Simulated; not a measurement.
Space group I4/mcm (No. 140). a = 6.127 Å, b = 6.127 Å, c = 4.979 Å, α = 90.00°, β = 90.00°, γ = 90.00°
```
atom site symmetry x y z
  Ta    8h m.2m  0.1611  0.6611  0.0000
  Co    4a       422  0.0000  0.0000  0.2500
```

Equation of state of this Ta$_{2}$Co structure (not necessarily the ground state), with shape and atoms relaxed at each volume where symmetry leaves them free. It has no gap at any of these volumes. Level of theory: DFT PBE, scalar-relativistic, plane waves, PAW.

Plane waves to 420 eV, a k mesh through Γ of 10×10×10 on the computed 6-atom cell and Gaussian smearing (0.10 eV); no spin polarisation.

```
V (Å³/atom) E − E(largest V) (meV/atom) P (GPa)
     13.707                       100.52    36.86
     14.174                        10.26    25.43
     14.642                       -49.13    15.63
     15.109                       -82.03     7.23
     15.576                       -92.21     0.02
     16.044                       -82.88    -6.18
     16.511                       -56.79   -11.49
     17.134                         0.00   -17.42
```

Problem. Fit a third-order Birch–Murnaghan equation to E(V).

Solution. V0 = 15.57 Å³/atom, B0 = 222 GPa, B0' = 4.1.

Spin-orbit coupling is left out, which matters for the bands of heavy elements. Spin polarisation was left out, and a magnetic state may lie lower.

Cost: 8 runs of about 10 core-minutes in all, on Intel Xeon Platinum 8488C (Sapphire Rapids) (shared hosts).